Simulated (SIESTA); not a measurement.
Set up this calculation in SIESTA 5.4.2, as the native input.

* Task: band structure
* Functional: PBE
* Potentials or basis: PseudoDojo 0.4 standard (PBE files)
* Basis: SZP (energy shift 0.01 Ry)
* Grid cutoff: 800 Ry
* Energy shift: 0.01 Ry
* k mesh: 6 × 6 × 6
* Occupations: fermi-dirac, width 0.05 eV
* Spin: no spin polarisation

The system is MgO2.

```
CELL_PARAMETERS angstrom
4.82861 0.00000 0.00000
0.00000 4.82861 0.00000
0.00000 0.00000 4.82861
ATOMIC_POSITIONS crystal
Mg 0.00000 0.00000 0.00000
Mg 0.50000 0.00000 0.50000
Mg 0.50000 0.50000 0.00000
Mg 0.00000 0.50000 0.50000
O 0.58942 0.91058 0.08942
O 0.91058 0.08942 0.58942
O 0.08942 0.58942 0.91058
O 0.41058 0.41058 0.41058
O 0.58942 0.58942 0.58942
O 0.91058 0.41058 0.08942
O 0.08942 0.91058 0.41058
O 0.41058 0.08942 0.91058
```

The cell is a database's computed one.

The input as run:

MgO2.fdf

```
SystemName                      MgO2
SystemLabel                     MgO2
NumberOfSpecies                 2
NumberOfAtoms                   12
%block ChemicalSpeciesLabel
  1  12 Mg
  2   8 O
%endblock ChemicalSpeciesLabel

LatticeConstant                 1.0 Ang
%block LatticeVectors
     4.8286124700     0.0000000000     0.0000000000
     0.0000000000     4.8286124700     0.0000000000
     0.0000000000     0.0000000000     4.8286124700
%endblock LatticeVectors
AtomicCoordinatesFormat         Fractional
%block AtomicCoordinatesAndAtomicSpecies
     0.0000000000     0.0000000000     0.0000000000  1  Mg
     0.5000000000     0.0000000000     0.5000000000  1  Mg
     0.5000000000     0.5000000000     0.0000000000  1  Mg
     0.0000000000     0.5000000000     0.5000000000  1  Mg
     0.5894244400     0.9105755600     0.0894244400  2  O
     0.9105755600     0.0894244400     0.5894244400  2  O
     0.0894244400     0.5894244400     0.9105755600  2  O
     0.4105755600     0.4105755600     0.4105755600  2  O
     0.5894244400     0.5894244400     0.5894244400  2  O
     0.9105755600     0.4105755600     0.0894244400  2  O
     0.0894244400     0.9105755600     0.4105755600  2  O
     0.4105755600     0.0894244400     0.9105755600  2  O
%endblock AtomicCoordinatesAndAtomicSpecies

%block kgrid.MonkhorstPack
    6   0   0  0.0
    0   6   0  0.0
    0   0   6  0.0
%endblock kgrid.MonkhorstPack
XC.Functional                   GGA
XC.Authors                      PBE
PAO.BasisSize                   SZP
PAO.EnergyShift                 0.01 Ry
Mesh.Cutoff                     800 Ry
OccupationFunction              FD
ElectronicTemperature           0.05 eV
MaxSCFIterations                120
SCF.MustConverge                false
SCF.Mixer.Method                Pulay
SCF.Mixer.Weight                0.25
SCF.Mixer.History               8
SCF.DM.Tolerance                5.0e-05
SCF.H.Tolerance                 1.0e-03 eV
WriteForces                     true
Charge.Mulliken                 end
BandLinesScale                  ReciprocalLatticeVectors
%block BandLines
    1    0.000000   0.000000   0.000000  \Gamma
   11    0.000000   0.500000   0.000000  X
   11    0.500000   0.500000   0.000000  M
   15    0.000000   0.000000   0.000000  \Gamma
   18    0.500000   0.500000   0.500000  R
   15    0.000000   0.500000   0.000000  X
    1    0.500000   0.500000   0.000000  M
   11    0.500000   0.500000   0.500000  R
%endblock BandLines
```

Potentials or basis: PseudoDojo 0.4 standard (PBE files), SZP (energy shift 0.01 Ry).

Run with:

```bash
$ siesta < MgO2.fdf > MgO2.out 2>&1
```

It gave:

```json
{
  "Pressure": "9.5 GPa",
  "Largest force": "1.103 eV/Å",
  "Band gap on the k mesh": "3.79 eV, indirect (least direct gap 3.89 eV)",
  "Band gap along the path": "3.78 eV, indirect (least direct gap 3.88 eV)"
}
```

Caveat: the basis of atomic orbitals isn't converged, which shifts pressures, moduli and gaps; forces of over 1 eV/Å show positions far from the minimum, so gaps and moduli don't describe the material at rest.

It took 60 s on 1 thread of Arm Neoverse V1, on a shared host, peak memory 0.44 GiB.
